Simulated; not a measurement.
A (110) slab of MgPd (Pm-3m (No. 221)), 5 planes, outer planes MgPd (top) and MgPd (bottom), with 10 atoms (Mg5Pd5) in a surface cell of A = 14.356 Å², as cut from the bulk:

```
CELL_PARAMETERS angstrom
3.18606 0.00000 0.00000
0.00000 4.50577 0.00000
0.00000 0.00000 24.01154
ATOMIC_POSITIONS crystal
Mg 0.00000 0.50000 0.31235
Pd 0.50000 0.00000 0.31235
Mg 0.00000 0.00000 0.40617
Pd 0.50000 0.50000 0.40617
Mg 0.00000 0.50000 0.50000
Pd 0.50000 0.00000 0.50000
Mg 0.00000 0.00000 0.59383
Pd 0.50000 0.50000 0.59383
Mg 0.00000 0.50000 0.68765
Pd 0.50000 0.00000 0.68765
```

The calculation used an electronic-structure code, DFT PBE, scalar-relativistic, plane waves, PAW. Plane waves to 420 eV, a k mesh through Γ of 11×8×1 on the computed 10-atom cell and Gaussian smearing (0.10 eV); no spin polarisation.

Against the same 10 atoms in the bulk, the slab as cut lies 1.988 eV higher and the relaxed slab 1.891 eV higher.

Q: Work out the surface energy before and after relaxation.

A: The slab has two faces, so γ = (E_slab − N·E_bulk)/(2A), the mean of both. As cut: 1.988/(2 × 14.356) = 0.0692 eV/Å², and 1 eV/Å² = 16.02 J/m², so γ = 1.11 J/m². Relaxed: 1.891/(2 × 14.356) = 0.0659 eV/Å² = 1.06 J/m². Relaxation recovers 5 % of the cost of cutting.

Q: What is the ideal work of this cut, per area?

A: Griffith's ideal work is 2γ: 2.22 J/m² if the new faces stay rigid, 2.11 J/m² if they relax. One thickness was run, 5 planes, so γ can still shift with it.

Wall times, where recorded: PBE cell relaxation (2 atoms), 4.3 s on 2 threads of Intel Xeon 6975P-C (Granite Rapids); PBE single point (2 runs, 2 to 10 atoms), 9.2 s to 1.9 min each on one thread (processor not recorded); PBE relaxation (10 atoms), 4.7 min on one thread (processor not recorded). The times give a sense of scale, and aren't a controlled comparison. Some hosts were shared, so the times are rough. The program was a development build.
